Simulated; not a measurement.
A run of the program is set up as follows.

Contents of input.yaml:

```yaml
crystal:
  lattice:
    - [3.8634827889, 0.0, 0.0]
    - [-1.9317413945, 3.3458742423, 0.0]
    - [0.0, 0.0, 6.34144315]
  atoms:
    - { symbol: P, position: [0.6666666667, 0.3333333333, 0.874931] }
    - { symbol: P, position: [0.3333333333, 0.6666666667, 0.374931] }
    - { symbol: Al, position: [0.6666666667, 0.3333333333, 0.500069] }
    - { symbol: Al, position: [0.3333333333, 0.6666666667, 6.9e-05] }
hamiltonian:
  xc: r2scan
  pseudopotentials: { kind: paw }
kpoints:
  mp_grid: { grid: [8, 8, 4] }
  band_path:
    path:
      - [[0.0, 0.0, 0.0], [0.5, 0.0, 0.0], [0.3333333333, 0.3333333333, 0.0], [0.0, 0.0, 0.0], [0.0, 0.0, 0.5], [0.5, 0.0, 0.5], [0.3333333333, 0.3333333333, 0.5], [0.0, 0.0, 0.5]]
      - [[0.5, 0.0, 0.5], [0.5, 0.0, 0.0]]
      - [[0.3333333333, 0.3333333333, 0.0], [0.3333333333, 0.3333333333, 0.5]]
    npoints: 14
scf:
  occupations: { method: fermi_dirac, width: 0.05 }
  n_extra_bands: 10
output:
  forces: true
  stress: true
  eigenvalues: true
  fatbands: false
```

Potentials or basis: built-in PAW.

Launch:

```sh
$ dft run input.yaml --threads 2 --pin off --max-ram 5632MiB --backend cpu --events-out ev --progress --plain --runs-dir out
```

Q: Predict the largest force.

A: 0.005 eV/Å.

Q: What does it give for the pressure?

A: 0.3 GPa.

Q: Estimate the band gap on the k mesh.

A: 2.29 eV, indirect (least direct gap 2.92 eV).

Forces in eV/Å, atoms in the order of the input:
```
P    0.000  0.000 -0.005
P    0.000  0.000 -0.005
Al   0.000  0.000  0.005
Al   0.000  0.000  0.005
```

Caveat: the PAW data sets come from PBE, with cores solved anew for the run's functional, which leaves a small shift of forces and pressure. r2SCAN opens gaps a little over a GGA but as a rule still falls short of measured ones.
